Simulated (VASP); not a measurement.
Here is a VASP 6.6.1 calculation.

The input run.py:

```python
from ase.calculators.vasp import Vasp
from ase.dft.bandgap import bandgap
from ase.io import read

atoms = read('Ga2CoS4.cif')
atoms.set_initial_magnetic_moments([0.0, 0.0, 2.0, 0.0, 0.0, 0.0, 0.0])
calc = Vasp(
    directory='calc',
    xc='pbesol',
    pp='PBE',
    setups='recommended',
    prec='Accurate',
    encut=520,
    ediff=1e-06,
    ismear=0,
    sigma=0.02,
    lreal=False,
    lasph=True,
    nelm=100,
    algo='Fast',
    isif=2,
    lwave=False,
    lcharg=False,
    ispin=2,
    lorbit=11,
    lmaxmix=4,
    kpts=[7, 7, 7],
    gamma=True,
)
atoms.calc = calc

print('energy (eV):', atoms.get_potential_energy())
print('free energy (eV):', atoms.get_potential_energy(force_consistent=True))
print('forces (eV/A):')
print(atoms.get_forces())
print('stress (eV/A^3, Voigt):', atoms.get_stress())
print('Fermi level (eV):', calc.get_fermi_level())
print('moment (muB):', atoms.get_magnetic_moment())
print('site moments (muB):', atoms.get_magnetic_moments())
gap, top, bottom = bandgap(calc)
print('band gap (eV):', gap, 'from (spin, k, band)', top, 'to', bottom)
```

Contents of Ga2CoS4.cif:

```cif
data_Ga2CoS4
_cell_length_a 6.45268107
_cell_length_b 6.45268107
_cell_length_c 6.45268107
_cell_angle_alpha 131.58264408
_cell_angle_beta 131.58264408
_cell_angle_gamma 70.88899931
_space_group_name_H-M_alt 'P1'
_space_group_name_Hall 'P 1'
_space_group_IT_number 1
loop_
_space_group_symop_operation_xyz
'x,y,z'
loop_
_atom_site_label
_atom_site_type_symbol
_atom_site_symmetry_multiplicity
_atom_site_Wyckoff_symbol
_atom_site_fract_x
_atom_site_fract_y
_atom_site_fract_z
_atom_site_occupancy
Ga1 Ga 1 a 0.2500000000 0.7500000000 0.5000000000 1
Ga2 Ga 1 a 0.5000000000 0.5000000000 0.0000000000 1
Co1 Co 1 a 0.0000000000 0.0000000000 0.0000000000 1
S1 S 1 a 0.6328080000 0.1251310000 0.0114710000 1
S2 S 1 a 0.3786630000 0.3671920000 0.4923230000 1
S3 S 1 a 0.8748690000 0.8863400000 0.5076770000 1
S4 S 1 a 0.1136600000 0.6213370000 0.9885290000 1
```

Potentials or basis: VASP PAW PBE potentials, release 64 (Ga_d, Co, S).

Run with:

```console
$ python run.py
```

(1) Predict the pressure.

(2) Estimate the site moments.

Results:

(1) -3.3 GPa.

(2) Ga +0.02; Co +2.18; S +0.09 μB.

Caveat: the PAW data sets were made with another functional, which shifts forces and pressure a little; an odd mesh through Γ misses points on the zone boundary, where band edges often lie; a cell with one magnetic atom can't hold antiferromagnetic order, which such compounds often take.

Cost: the PBEsol single point behind this (7 atoms in its input) took 14 min of wall time on one MPI rank of Intel Xeon 6975P-C (Granite Rapids). The host was shared, so the time is rough.
